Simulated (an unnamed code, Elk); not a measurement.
CuI: the valence top measured from core levels

```xyz
4
Lattice="3.7332 -3.7111 0.0000 3.7332 3.7111 0.0000 0.0000 0.0000 4.3070" Properties=species:S:1:pos:R:3 pbc="T T T"
Cu    3.7332    0.5905    3.2302
Cu    3.7332   -0.5905    1.0767
I     3.7332   -2.0043    3.2302
I     3.7332    2.0043    1.0767
```

Atom numbers follow the list: Cu1, Cu2, I3, I4.

The cell is the one relaxed in the Materials Project (mp-1007922), not relaxed further here; entries there can be hypothetical.

Level of theory: DFT, PBE, all-electron APW+lo, Dirac cores, scalar-relativistic bands (Elk 11.2.3 with local patches).

Numerical set-up: a Γ-centred 5×5×7 k mesh, Fermi–Dirac smearing of 0.0136 eV, R·Kmax = 8 on the mean sphere radius, lmax = 10, no spin polarisation; the unnamed code's LAPW agrees with Elk's plain run of this crystal within 0.15 eV in the gap (where the two part, Elk's levels and gaps are left out).

The cell is scaled evenly. Fractional coordinates are held (clamped ions).

Sphere radii are held at Cu 2.13, I 2.31 bohr; cores are solved by the Dirac equation on point nuclei.

Only quantities that a quadratic follows smoothly over the whole series are listed; rougher ones are left out.

```
ln(V/Vcell)  Cu 3s below the valence top (eV)  I 4p3/2 below the valence top (eV)
    -0.0619                           112.294                             119.678
    -0.0202                           112.104                             119.556
    -0.0101                           112.060                             119.528
     0.0000                           112.017                             119.500
     0.0100                           111.976                             119.473
     0.0198                           111.935                             119.446
     0.0392                           111.857                             119.393
     0.0583                           111.781                             119.341
```

(1) Fit the series: how does the valence top move against each core level?

(2) One run, at ln(V/Vcell) = -0.0408, is withheld. Predict its row.

Answers

(1) Least-squares fits y = p0 + p1 x + p2 x² to the rows give Cu 3s below the valence top (eV): p1 = -4.25, p2 = 3.5; I 4p3/2 below the valence top (eV): p1 = -2.79, p2 = 1.2. Were the core levels fixed on an absolute scale, p1 would be the deformation potential of the valence top; they shift too, and differently on each atom.

(2) The fits give 112.196, 119.616; the run gave 112.197, 119.616.

Wall-clock with 4 atoms in the input: unnamed code, 2.3 min, on one thread of Arm Neoverse V1 (where recorded). The unnamed code was a development build.
